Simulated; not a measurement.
**TiO2: further runs on the relaxed cell**

This session takes TiO2 and sets out to relax it again with other functionals.

Program: an electronic-structure code. Level of theory: DFT PBE, scalar-relativistic, plane waves, PAW. These are calculated values, not measurements.

1 further run of the same task is left out (set aside as unsound or not needed).

**Measured values to compare with.**

**Q: What are the cell and the bond lengths?**

A: Anatase is tetragonal, space group I4₁/amd, with compiled cell edges a = 3.7842 Å and c = 9.5146 Å [6]. A compiled EXAFS result, taken at the Ti K edge, puts the six nearest oxygens at an average of 1.97 Å from titanium [7]; the shell in fact consists of four shorter and two slightly longer bonds. The handbook density of 3.84 g/cm³ [8] is a little over 1% below what this cell implies for stoichiometric TiO₂. The density therefore suits a rough check only.

**Q: Where does direct optical absorption set in?**

A: Ellipsometry at 20 K on an undoped single crystal shows a sharp peak at 3.79 eV for light polarized perpendicular to c, with an Urbach tail below it, and a broader feature at 4.61 eV [5]. For light polarized along c the peak is at 4.13 eV [5]. The 3.79 and 4.13 eV peaks stay in place in a crystal n-doped to 2 × 10¹⁹ cm⁻³ [5]. The source reports strongly bound excitons in anatase [5], so the 3.79 eV peak is not the direct quasiparticle gap, which lies higher by roughly 0.2 eV. The smallest gap is indirect and lies below the peak.

**Q: Where are the Raman lines?**

A: In a commercial powder with crystallites of about 200 nm, excited at 514.5 nm, the Eg modes are at 143.0 (at 298 K), 197.8 and 638.4 cm⁻¹, and the lower B1g mode is at 394.8 cm⁻¹, all at room temperature and within ±0.6 cm⁻¹ [2]. A single position, 516.1 cm⁻¹, is given for both A1g and the upper B1g mode [2], so it cannot test the splitting between them.

**Q: How do the infrared modes respond to strain?**

A: Single-crystal values quoted from earlier work put the two transverse Eu modes at 262.0 and 435 cm⁻¹, and the A2u mode at 367 cm⁻¹ [9]. Epitaxial films on (110) NdGaO₃, stretched in the plane and compressed along c, have lower Eu frequencies at room temperature. In a 20 nm film strained by 1.67% along a and 1.44% along b, the lower mode is at 242.7 or 244.6 cm⁻¹, depending on polarization, and the upper one at 425.8 or 424.9 cm⁻¹ [9]. In films of 80 and 100 nm, with strains of 0.8% or less, the lower mode lies between 252.8 and 257.3 cm⁻¹ [9]. The source regards the shifts in these two films as equal within error, and argues from the small Eu shifts that a dramatic softening of the A2u mode is unlikely [9].

**Q: What is its thermochemistry at room temperature?**

A: Compiled values give an enthalpy of formation from the elements of −224.6 kcal/mol at 298.15 K [1], a standard entropy of 49.9 J/(mol K) at 298 K [3] and a heat capacity Cp of 55.3 J/(mol K) at 298.15 K [4]. The enthalpy is too coarse a test for the energy difference between anatase and rutile, which is only a few kJ/mol.

Sources

[1] a printed reference work, on thermochemical properties of inorganic elements and compounds
[2] "Contactless Temperature Sensing at the Microscale Based on Titanium Dioxide Raman Thermometry" (2021, doi:10.3390/bios11040102)
[3] a printed reference work, on thermochemistry of titanium hydride, halides, oxides, carbide, nitride
[4] a printed reference work, on heat capacities of inorganic compounds
[5] "Strongly bound excitons in anatase TiO2 single crystals and nanoparticles" (2016, arXiv:1601.01244)
[6] a printed reference work, on octahedral connectivity and titanium dioxide polymorph structures
[7] a printed reference work, on structure of silica sonogels and aerogels
[8] a printed reference work, on physical properties and thermochemistry of common oxides
[9] "No clear evidence of ferroelectric order in tensile-strained anatase-TiO2 thin films grown on (110) NdGaO3 substrates" (2016, arXiv:1602.02571)

Compared below:

From a printed reference work, textbook, for a bulk crystal of TiO2: lattice constant a 3.7842 Å; lattice constant c 9.5146 Å.

How close the calculation comes is told below.

### Step 1. The system as given

Symmetry: I4_1/amd, No. 141, tetragonal system. The conventional cell has a = 3.799 Å, b = 3.799 Å, c = 9.699 Å, α = 90.00°, β = 90.00°, γ = 90.00°. Ti (site symmetry -4m2) has 6 O at 1.95 to 2.00 Å as nearest neighbours. O (site symmetry 2mm) is surrounded by 3 Ti at 1.95 to 2.00 Å.

Coordinates:

```cif
data_structure
_symmetry_space_group_name_H-M 'P 1'
_symmetry_Int_Tables_number 1
_cell_length_a 3.7990
_cell_length_b 3.7990
_cell_length_c 5.5429
_cell_angle_alpha 110.026
_cell_angle_beta 110.026
_cell_angle_gamma 90.000
_cell_volume 69.99
loop_
_atom_site_label
_atom_site_type_symbol
_atom_site_fract_x
_atom_site_fract_y
_atom_site_fract_z
_atom_site_occupancy
Ti1 Ti 0.12511 0.87489 0.25000 1
Ti2 Ti 0.87489 0.12511 0.75000 1
O1 O 0.33142 0.08163 0.66295 1
O2 O 0.66858 0.91837 0.33705 1
O3 O 0.91837 0.66858 0.83705 1
O4 O 0.08163 0.33142 0.16295 1
```

It goes back to an entry of the Materials Project, which need not be the stable form.

It is the result of an earlier relaxation at this level (volume 11.67 Å³/atom; gap on the mesh: 2.16 eV).

### Step 2. The cell under PBEsol

Input file input.yaml:

```yaml
crystal:
  lattice:
    - [2.6862131167, -2.6862804191, -0.0195708549]
    - [2.6862131167, 2.6862804191, -0.0195708549]
    - [-2.6489319062, 0.0, 4.8689975849]
  atoms:
    - { symbol: Ti, position: [0.1251059418, 0.8748940582, 0.25] }
    - { symbol: Ti, position: [0.8748940582, 0.1251059418, 0.75] }
    - { symbol: O, position: [0.3314172325, 0.0816314283, 0.6629499159] }
    - { symbol: O, position: [0.6685827675, 0.9183685717, 0.3370500841] }
    - { symbol: O, position: [0.9183685717, 0.6685827675, 0.8370500841] }
    - { symbol: O, position: [0.0816314283, 0.3314172325, 0.1629499159] }
basis:
  ecutwfc: 420
kpoints:
  mp_grid: { grid: [8, 8, 6] }
hamiltonian:
  xc: pbesol
scf:
  occupations: { method: gaussian, width: 0.02 }
output:
  forces: true
  stress: true
  eigenvalues: true
relax:
  adjacent_minimum: "off"
  f_tol: 0.005
  max_steps: 50
  cell: { stress_tol: 0.05 }
```

Started as:

```console
$ dft run input.yaml --threads 1 --pin off --max-ram 2560MiB --backend cpu --events-out ev --progress --plain --runs-dir out
```

Log:

```text
Warning: RAYON_NUM_THREADS=1 ignored (pool sized by the plan → 1); use --threads N
Engine: dft, x86_64-unknown-linux-gnu
Pseudopotentials: kind: paw
Pseudopotential: Ti, paw, valence charge 12, recommended cutoff 420 eV (normal), Ti.paw
Pseudopotential: O, paw, valence charge 6, recommended cutoff 420 eV (normal), O.paw
Functional definition: PBEsol
  exchange = pbesol_x
  correlation = pbesol_c
Crystal: 6 atoms, lattice volume = 69.990 Å³
Basis set: ecut = 420 eV, 1365 PW (Γ), exchange–correlation on 54×54×80 points (8 copies of the dense FFT grid, shifted against one another)
Bands: 30, of which v1, the nominal top of the filled ones, is band 24 counted from 1 (23 counted from 0)
Symmetry: 4 space group operations
Space group: C2/c (ITA 15), of the structure as read, at distance tolerance 4.1e-5 Å
k-points: 114 of 384
Non-local potential: Ti, projectors of the file, l = 0: 3, l = 1: 2, l = 2: 3, l = 3: 1
Non-local potential: O, projectors of the file, l = 0: 2, l = 1: 2, l = 2: 1
PAW form: soft (Blöchl's): semilocal exchange-correlation on the pseudo side does not see the compensation charge
PAW frozen core: Ti, regenerated for the run's functional, and the local potential with it (the file was generated under x = pbe(κ = 0.804, μ = 0.2195149727645171), c = pbe(β = 0.06672455060314922))
PAW frozen core: O, regenerated for the run's functional, and the local potential with it (the file was generated under x = pbe(κ = 0.804, μ = 0.2195149727645171), c = pbe(β = 0.06672455060314922))
PAW one-centre angular grid: Ti, 590 points (default); XC on 64 Gauss nodes
PAW one-centre angular grid: O, 110 points (default); XC on 64 Gauss nodes
Initial density: superposition of atomic densities (neutral atoms: chi_scale 0, normalization atom), corrected by the library's trained network
Initial wavefunctions: pseudopotential atomic-orbital guess
Functional: x = pbesol(κ = 0.804, μ = 0.12345679012345678), c = pbesol(β = 0.046)
SCF iter   1: F=—  HF=-7199.727885 eV  |F-HF|=—  |Δ(HF+E_count)|=         —  Δρ=1.65e-2  dr2=1.51e-1  ethr=1.77e-3  ⟨swp⟩=5.5  Hψ=14211  notcnv=0
preconditioner: auto → Resta (q_TF=auto, 2.562 Å⁻¹)  ε∞=8.1  [insulator: Δε(μ)=1.955 eV  Ē_g=9.396 eV  σ=0.020 eV  W_gap=1.00  n_scr=22 (ndim 8)  ℏωp=25.1 eV  f_vac=0.107  D(μ)=0.00/eV (n_scr^D=0)  ε∞_Penn≈8.1]
SCF iter   2: F=—  HF=-7199.701105 eV  |F-HF|=—  |Δ(HF+E_count)|=   2.68e-2  Δρ=7.41e-3  dr2=3.50e-2  ethr=3.15e-4  ⟨swp⟩=2.0  Hψ=6211  notcnv=0  defer=193
SCF iter   3: F=—  HF=-7199.694985 eV  |F-HF|=—  |Δ(HF+E_count)|=   6.12e-3  Δρ=2.43e-3  dr2=3.14e-3  ethr=7.29e-5  ⟨swp⟩=2.0  Hψ=5081  notcnv=0  defer=193
SCF iter   4: F=—  HF=-7199.694633 eV  |F-HF|=—  |Δ(HF+E_count)|=   3.51e-4  Δρ=6.40e-4  dr2=2.57e-4  ethr=6.55e-6  ⟨swp⟩=2.9  Hψ=6381  notcnv=0  defer=193
SCF iter   5: F=—  HF=-7199.694746 eV  |F-HF|=—  |Δ(HF+E_count)|=   1.13e-4  Δρ=1.20e-4  dr2=1.55e-5  ethr=5.35e-7  ⟨swp⟩=2.0  Hψ=4360  notcnv=0  defer=193
SCF iter   6: F=—  HF=-7199.694795 eV  |F-HF|=—  |Δ(HF+E_count)|=   4.82e-5  Δρ=5.11e-5  dr2=1.53e-6  ethr=3.23e-8  ⟨swp⟩=2.4  Hψ=5428  notcnv=0  defer=193
SCF iter   7: F=-7199.694795 eV  HF=-7199.694795 eV  |F-HF|=3.99e-8  |Δ(HF+E_count)|=   7.65e-7  Δρ=8.79e-6  dr2=7.69e-8  ethr=2.08e-10  ⟨swp⟩=7.0  Hψ=16046  notcnv=0
SCF 1 converged in 7 iterations: F = -7199.694795 eV  dr2 = 7.69e-8
relax step   1: F+E_penalty+E_count = -7199.69479541 eV  Δ(F+E_penalty+E_count) = +0.000e0 eV  max|allowed force component| = 1.056e-1 eV/Å  Δτ_max = 0.0000 Å  P = -5.940 GPa  Ω = 69.990 Å³  (7 SCF iters, dr2 threshold 1.00e-7 eV, accepted)
Crystal: 6 atoms, lattice volume = 68.556 Å³
Basis set: ecut = 420 eV, 1333 PW (Γ), exchange–correlation on 54×54×80 points (8 copies of the dense FFT grid, shifted against one another)
Initial density: handed on by an earlier stage of this run
Initial wavefunctions: those handed on with the density
iter 1 solved again at ethr=1.31e-5 eV; its pass at ethr=3.10e-3 eV (dr2=6.27e-3 eV) is discarded
SCF iter   1: F=—  HF=-7199.736698 eV  |F-HF|=—  |Δ(HF+E_count)|=         —  Δρ=3.38e-3  dr2=6.89e-3  ethr=1.31e-5  ⟨swp⟩=1.7  Hψ=19787  notcnv=0
preconditioner: auto → none  [insulator: Δε(μ)=2.168 eV  Ē_g=9.630 eV  σ=0.020 eV  W_gap=1.00  n_scr=14 (ndim 8)  ℏωp=25.4 eV  f_vac=0.092  D(μ)=0.00/eV (n_scr^D=0)  ε∞_Penn≈7.9]
SCF iter   2: F=—  HF=-7199.736261 eV  |F-HF|=—  |Δ(HF+E_count)|=   4.37e-4  Δρ=3.26e-3  dr2=7.08e-3  ethr=1.31e-5  ⟨swp⟩=2.0  Hψ=5928  notcnv=0
SCF iter   3: F=—  HF=-7199.735108 eV  |F-HF|=—  |Δ(HF+E_count)|=   1.15e-3  Δρ=9.70e-4  dr2=6.55e-4  ethr=1.31e-5  ⟨swp⟩=2.0  Hψ=5515  notcnv=0
SCF iter   4: F=—  HF=-7199.735044 eV  |F-HF|=—  |Δ(HF+E_count)|=   6.44e-5  Δρ=2.65e-4  dr2=4.19e-5  ethr=1.36e-6  ⟨swp⟩=2.0  Hψ=4462  notcnv=0
SCF iter   5: F=—  HF=-7199.735092 eV  |F-HF|=—  |Δ(HF+E_count)|=   4.85e-5  Δρ=5.75e-5  dr2=1.22e-6  ethr=8.72e-8  ⟨swp⟩=2.0  Hψ=5222  notcnv=0
SCF iter   6: F=-7199.735093 eV  HF=-7199.735093 eV  |F-HF|=1.36e-8  |Δ(HF+E_count)|=   7.67e-7  Δρ=6.37e-6  dr2=2.40e-8  ethr=1.25e-9  ⟨swp⟩=5.3  Hψ=13624  notcnv=0
SCF 2 converged in 6 iterations: F = -7199.735093 eV  dr2 = 2.40e-8
relax step   2: F+E_penalty+E_count = -7199.73509296 eV  Δ(F+E_penalty+E_count) = -4.030e-2 eV  max|allowed force component| = 2.252e-2 eV/Å  Δτ_max = 0.0040 Å  P = -1.734 GPa  Ω = 68.556 Å³  energy of the carried Pulay correction = +6.467e-3 eV  (6 SCF iters, dr2 threshold 6.00e-7 eV, accepted)
Crystal: 6 atoms, lattice volume = 67.958 Å³
Basis set: ecut = 420 eV, 1315 PW (Γ), exchange–correlation on 54×54×80 points (8 copies of the dense FFT grid, shifted against one another)
iter 1 solved again at ethr=2.97e-6 eV; its pass at ethr=3.10e-3 eV (dr2=1.43e-3 eV) is discarded
SCF iter   1: F=—  HF=-7199.741143 eV  |F-HF|=—  |Δ(HF+E_count)|=         —  Δρ=1.41e-3  dr2=1.17e-3  ethr=2.97e-6  ⟨swp⟩=2.1  Hψ=19400  notcnv=0
preconditioner: auto → none  [insulator: Δε(μ)=2.166 eV  Ē_g=9.676 eV  σ=0.020 eV  W_gap=1.00  n_scr=14 (ndim 8)  ℏωp=25.5 eV  f_vac=0.093  D(μ)=0.00/eV (n_scr^D=0)  ε∞_Penn≈7.9]
SCF iter   2: F=—  HF=-7199.741068 eV  |F-HF|=—  |Δ(HF+E_count)|=   7.50e-5  Δρ=1.32e-3  dr2=1.14e-3  ethr=2.44e-6  ⟨swp⟩=2.0  Hψ=5928  notcnv=0
SCF iter   3: F=—  HF=-7199.740882 eV  |F-HF|=—  |Δ(HF+E_count)|=   1.86e-4  Δρ=4.13e-4  dr2=1.16e-4  ethr=2.38e-6  ⟨swp⟩=2.0  Hψ=5475  notcnv=0
SCF iter   4: F=—  HF=-7199.740903 eV  |F-HF|=—  |Δ(HF+E_count)|=   2.08e-5  Δρ=1.16e-4  dr2=7.72e-6  ethr=2.42e-7  ⟨swp⟩=2.0  Hψ=4463  notcnv=0
SCF iter   5: F=-7199.740906 eV  HF=-7199.740906 eV  |F-HF|=8.35e-8  |Δ(HF+E_count)|=   3.24e-6  Δρ=2.26e-5  dr2=1.86e-7  ethr=1.25e-9  ⟨swp⟩=3.0  Hψ=13703  notcnv=0
SCF 3 converged in 5 iterations: F = -7199.740906 eV  dr2 = 1.86e-7
relax step   3: F+E_penalty+E_count = -7199.74090620 eV  Δ(F+E_penalty+E_count) = -5.813e-3 eV  max|allowed force component| = 7.104e-3 eV/Å  Δτ_max = 0.0028 Å  P = +0.095 GPa  Ω = 67.958 Å³  energy of the carried Pulay correction = +9.204e-3 eV  (5 SCF iters, dr2 threshold 6.00e-7 eV, accepted)
[... 9 lines left out ...]
relax step   4: F+E_penalty+E_count = -7199.74087938 eV  Δ(F+E_penalty+E_count) = +2.682e-5 eV  max|allowed force component| = 2.636e-3 eV/Å  Δτ_max = 0.0006 Å  P = +0.020 GPa  Ω = 67.971 Å³  energy of the carried Pulay correction = +9.145e-3 eV  (5 SCF iters, dr2 threshold 4.37e-8 eV, accepted)
[... 9 lines left out ...]
relax step   5: F+E_penalty+E_count = -7199.74093074 eV  Δ(F+E_penalty+E_count) = -5.135e-5 eV  max|allowed force component| = 2.105e-3 eV/Å  Δτ_max = 0.0012 Å  P = -0.017 GPa  Ω = 67.965 Å³  energy of the carried Pulay correction = +9.174e-3 eV  (5 SCF iters, dr2 threshold 6.73e-9 eV, accepted)
[... 11 lines left out ...]
relax step   6: F+E_penalty+E_count = -7199.73327469 eV  Δ(F+E_penalty+E_count) = +7.656e-3 eV  max|allowed force component| = 2.536e-3 eV/Å  Δτ_max = 0.0000 Å  P = -0.235 GPa  Ω = 67.965 Å³  stress off target by 2.92e-1 GPa  SCF on the basis re-selected at this cell (its energy is not comparable with the rows above)  (8 SCF iters)
[... 10 lines left out ...]
relax step   7: F+E_penalty+E_count = -7199.73374223 eV  Δ(F+E_penalty+E_count) = -4.675e-4 eV  max|allowed force component| = 1.860e-4 eV/Å  Δτ_max = 0.0012 Å  P = -0.004 GPa  Ω = 67.878 Å³  energy of the carried Pulay correction = +3.951e-4 eV  (5 SCF iters, dr2 threshold 2.13e-7 eV, accepted)
iter 1 solved again at ethr=7.48e-9 eV; its pass at ethr=3.10e-3 eV (dr2=3.59e-6 eV) is discarded
SCF iter   1: F=—  HF=-7199.733329 eV  |F-HF|=—  |Δ(HF+E_count)|=         —  Δρ=1.40e-5  dr2=2.37e-8  ethr=7.48e-9  ⟨swp⟩=3.9  Hψ=24863  notcnv=0
preconditioner: auto → none  [insulator: Δε(μ)=2.150 eV  Ē_g=9.672 eV  σ=0.020 eV  W_gap=1.00  n_scr=14 (ndim 8)  ℏωp=25.5 eV  f_vac=0.095  D(μ)=0.00/eV (n_scr^D=0)  ε∞_Penn≈7.9]
SCF iter   2: F=—  HF=-7199.733360 eV  |F-HF|=—  |Δ(HF+E_count)|=   3.17e-5  Δρ=6.74e-6  dr2=1.00e-8  ethr=4.95e-11  ⟨swp⟩=3.0  Hψ=6481  notcnv=0
SCF iter   3: F=—  HF=-7199.733360 eV  |F-HF|=—  |Δ(HF+E_count)|=   8.63e-9  Δρ=5.47e-6  dr2=1.50e-8  ethr=2.09e-11  ⟨swp⟩=2.0  Hψ=5244  notcnv=0
SCF iter   4: F=—  HF=-7199.733360 eV  |F-HF|=—  |Δ(HF+E_count)|=   1.20e-9  Δρ=9.18e-7  dr2=3.18e-10  ethr=2.09e-11  ⟨swp⟩=2.1  Hψ=4975  notcnv=0
SCF iter   5: F=-7199.733360 eV  HF=-7199.733360 eV  |F-HF|=8.19e-12  |Δ(HF+E_count)|=  1.43e-10  Δρ=1.89e-7  dr2=7.31e-12  ethr=1.00e-12  ⟨swp⟩=2.9  Hψ=12781  notcnv=0
SCF 8 converged in 5 iterations: F = -7199.733360 eV  dr2 = 7.31e-12
relax step   8: F+E_penalty+E_count = -7199.73336041 eV  Δ(F+E_penalty+E_count) = +3.818e-4 eV  max|allowed force component| = 1.882e-4 eV/Å  Δτ_max = 0.0000 Å  P = -0.010 GPa  Ω = 67.878 Å³  stress off target by 1.70e-2 GPa  SCF on the basis re-selected at this cell (its energy is not comparable with the rows above)  (5 SCF iters)
basis re-selected at this cell: Δ(F+E_penalty+E_count) = +3.818e-4 eV, ΔP = -0.006 GPa vs the last step (what re-selecting the basis moved, of the pressure what is left beyond the Pulay correction that the steps carried, after the strain that the cell walked since its last selection, with what the two solves' SCF thresholds leave and, on support functions, any second-order correction that the steps lacked; it is no measure of the basis error at this ecutwfc). This SCF's stress stands 1.70e-2 GPa from its target on what of the cell is left free (relax.cell.stress_tol is 5.00e-2 GPa) and its largest allowed force component is 1.88e-4 eV/Å (relax.f_tol is 5.00e-3 eV/Å): within both
SCF converged after 5 iterations
Free energy (F): -7199.733360 eV
Harris-Foulkes:  -7199.733360 eV  (|F-HF|=8.19e-12)
Internal energy: -7199.733360 eV  (E = F + TS)
E sigma→0 (E₀):  -7199.733360 eV
Fermi energy:    8.294369 eV
--- Per-component energies (eV) ---
  E_band       = -455.600638
  E_kinetic    = 1245.122713
  E_local      = -3561.525453  (includes V_loc(G=0)·N_el)
  E_nonlocal   = 200.329880
  E_hartree    = 1377.774712
  E_xc         = -486.979192
  E_vxc        = -619.854212  (∫ρ·V_xc dr)
  E_paw        = -2649.020445  (= ΣΔE_a)
  E_vpaw       = -475.232919  (= ΣTr[D̂ρ^β])
  E_aug_tail   = 0.009927  (compensation charges beyond the density's cutoff)
  E_ewald      = -3325.865423
  E_core_change = 0.419920  (= ΣΔE_core)
  E_smearing   = -0.000000  (= −TS)
  E_closure    = -0.000000  (closes the sum)
  Σ components = -7199.733360   (vs F -7199.733360, Δ=0.00e0)
--- Forces (eV/Å), atoms counted from 1 ---
  atom   1  Ti    -0.00000000     0.00016518     0.00000000
  atom   2  Ti     0.00000000    -0.00016518     0.00000000
  atom   3  O      0.00018823    -0.00003521     0.00018644
  atom   4  O     -0.00018823     0.00003521    -0.00018644
  atom   5  O     -0.00018823    -0.00003521    -0.00018644
  atom   6  O      0.00018823     0.00003521     0.00018644
  max |Σ_I F_I| component: 2.71e-20 eV/Å
--- Stress (GPa, compression-positive) ---
       -0.006476       0.000000      -0.001381
        0.000000      -0.006249       0.000000
       -0.001381       0.000000      -0.016864
  P = ⅓ Tr σ = -0.0099 GPa (-0.099 kbar)
--- Band table (eV; the first three rows and the last of 114) ---
  k-point 0: bands = ["-48.7848", "-48.7218", "-25.3919", "-25.1451", "-25.1451", "-25.0714", "-25.0714", "-24.9779", "-10.3488", "-9.2978", "-9.1560", "-8.8054", "3.2512", "3.3859", "3.3859", "3.7605", "5.1539", "5.1539", "5.2303", "6.4767", "6.4862", "6.4862", "6.7866", "6.7866", "9.3692", "10.1198", "11.3217", "11.3217", "11.3408", "11.3408"]
  k-point 1: bands = ["-48.7806", "-48.7261", "-25.3651", "-25.1525", "-25.1525", "-25.0639", "-25.0639", "-25.0066", "-10.2674", "-9.3005", "-9.2050", "-8.8477", "3.3374", "3.4070", "3.4070", "3.6339", "5.1572", "5.1572", "5.4568", "6.2993", "6.3032", "6.3032", "6.9393", "6.9393", "9.4162", "10.0659", "11.1913", "11.1913", "11.4729", "11.4729"]
  k-point 2: bands = ["-48.7692", "-48.7377", "-25.2912", "-25.1644", "-25.1644", "-25.0843", "-25.0517", "-25.0517", "-10.0461", "-9.4622", "-9.1833", "-8.9545", "3.4503", "3.4503", "3.4840", "3.5061", "5.1647", "5.1647", "5.7746", "6.0069", "6.0814", "6.0814", "7.0953", "7.0953", "9.5469", "9.9217", "11.1045", "11.1045", "11.5652", "11.5652"]
  k-point 113: bands = ["-48.7489", "-48.7489", "-25.3510", "-25.3510", "-25.1970", "-25.1970", "-25.0186", "-25.0186", "-8.9282", "-8.9282", "-8.5800", "-8.5800", "2.7493", "2.7493", "3.0035", "3.0035", "3.4132", "3.4132", "4.5791", "4.5791", "5.1652", "5.1652", "7.2094", "7.2094", "10.6141", "10.6141", "11.1100", "11.1100", "12.2307", "12.2307"]
--- Relaxed structure (6 steps of the walk, 6 accepted, 2 SCFs on fresh bases) ---
  F+E_penalty+E_count = -7199.73336041 eV   max|allowed force component| = 1.882e-4 eV/Å   (the final SCF, on the basis selected at the relaxed cell)
  cell:  # Å, volume = 67.8782 Å³
    - [2.6654016407728944, -2.665472557777513, -0.019908269757167432]
    - [2.6654016407728944, 2.665472557777513, -0.01990826975716745]
    - [-2.62954736571356, -1.604623182584254e-17, 4.796731781228435]
  atoms:
    - { symbol: Ti, position: [0.12502013995827882, 0.8749798600417213, 0.25000000000000006] }
    - { symbol: Ti, position: [0.8749798600417211, 0.12502013995827874, 0.75] }
    - { symbol: O, position: [0.33249171041010095, 0.08249267319256026, 0.6649946402336394] }
    - { symbol: O, position: [0.667508289589899, 0.9175073268074397, 0.33500535976636064] }
    - { symbol: O, position: [0.9175073268074395, 0.6675082895898989, 0.8350053597663605] }
    - { symbol: O, position: [0.08249267319256037, 0.332491710410101, 0.1649946402336395] }
```

It took 2.1 min on 1 thread of AMD EPYC (Zen 3), shared host; peak memory 0.5 GiB.

The steps of the relaxation:

| step | energy from step 1 (eV/cell) | largest force component (eV/Å) | pressure (GPa) | volume (Å³) |
| --- | --- | --- | --- | --- |
| 1 | 0.0000 | 0.1056 | -5.94 | 69.99 |
| 2 | -0.0403 | 0.0225 | -1.73 | 68.56 |
| 3 | -0.0461 | 0.0071 | 0.10 | 67.96 |
| 4 | -0.0461 | 0.0026 | 0.02 | 67.97 |
| 5 | -0.0461 | 0.0021 | -0.02 | 67.96 |
| 6 | -0.0385 | 0.0025 | -0.23 | 67.96 |
| 7 | -0.0389 | 0.0002 | 0.00 | 67.88 |
| 8 | -0.0386 | 0.0002 | -0.01 | 67.88 |

Step 1 is the start. Steps 6, 8 each repeat the geometry before them on a plane-wave basis chosen anew, so the energy can jump there without any move.

Lengths and angles in the start's conventional setting:

|  | before | after | change |
| --- | --- | --- | --- |
| a (Å) | 3.799 | 3.770 | -0.8 % |
| b (Å) | 3.799 | 3.770 | -0.8 % |
| c (Å) | 9.699 | 9.554 | -1.5 % |
| α (°) | 89.98 | 90.00 | 0.0 % |
| β (°) | 89.98 | 90.00 | 0.0 % |
| volume (Å³/atom) | 11.67 | 11.31 | -3.0 % |
| shortest distance (Å) | 1.946 | 1.928 | -0.9 % |
| space group (0.01 Å) | I4_1/amd | I4_1/amd | same |

(Part 1 of 3 ends here.)
